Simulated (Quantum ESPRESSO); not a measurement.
The system is HgS.

```
Hg S
1.0
     0.00000    2.92585    2.92585
     2.92585    0.00000    2.92585
     2.92585    2.92585    0.00000
Hg S
1 1
Direct
  0.00000 0.00000 0.00000
  0.75000 0.75000 0.75000
```

Measurements of this composition are mostly on another form, of space group No. 152.

Base run:

* Program: Quantum ESPRESSO 7.5
* Functional: PBE0
* Potentials or basis: SG15 PBE 1.2
* Cutoff: 898 eV
* Density cutoff: 3592 eV
* k mesh: 5 × 5 × 5
* Occupations: fermi-dirac, width 0.05 eV
* Spin: no spin polarisation

Its results: band gap on the k mesh 0.96 eV, direct.

Q: The run is repeated on the same cell with these changes: functional from PBE0 to PBE; q mesh for exact exchange from 5 × 5 × 5 to none. What comes out?

A: Band gap on the k mesh none (metal or under the smearing width).

Caveats: some runs use coarse meshes; spin-orbit coupling is left out, which moves the levels of the heavy elements (some runs).

Wall-clock times with 2 atoms in the input: PBE single point, 7.5 s; PBE0 single point, 14 min. They ran on 2 MPI ranks of Arm Neoverse V2. Each time covers all that its run computed. The hosts were shared with other jobs, which can slow a run.
